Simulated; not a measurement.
Runs of the program on MgTe. It takes space group P6_3/mmc (No. 194, hexagonal). The conventional cell has a = 4.214 Å, b = 4.214 Å, c = 6.862 Å, α = 90.00°, β = 90.00°, γ = 120.00°. Around Te (site symmetry -6m2) lie 6 Mg at 2.98 Å. Mg (site symmetry -3m) is surrounded by 6 Te at 2.98 Å. The cell comes from a database or a generator and needn't be the stable form of this composition.

| level | gap on the mesh (eV) | pressure (GPa) |
| --- | --- | --- |
| r2SCAN | (c) | (a) |
| LDA | 0.98 | -2.6 |
| PBE | 1.06 | 0.5 |
| PBEsol | (b) | -1.1 |

Alike in all rows: task band structure; potentials or basis all-electron LAPW, scalar-relativistic; no spin polarisation; cell as given; k mesh 7 × 7 × 4; cutoff (eV) 152; smearing fermi-dirac 0.05 eV; basis error allowed 0.002 eV/atom.

**Question.** Estimate the missing entries.

**Answer.** (a) -0.1; (b) 1.05; (c) 1.61.

Caveats: spin-orbit coupling is left out, which moves the levels of the heavy elements; the mesh misses the band edges, which the band path finds closer together.

A k mesh can miss the band edges, and the runs leave out spin-orbit coupling on Te.

Wall-clock times with 4 atoms in the input: PBEsol band structure, 11 s; LDA band structure, 13 s; r2SCAN band structure, 15 s; PBE band structure, 15 s. They ran on 2 threads of Intel Xeon at 2.7 GHz. This isn't a like-for-like benchmark. The hosts were shared, so the times are rough. The program was a development build.
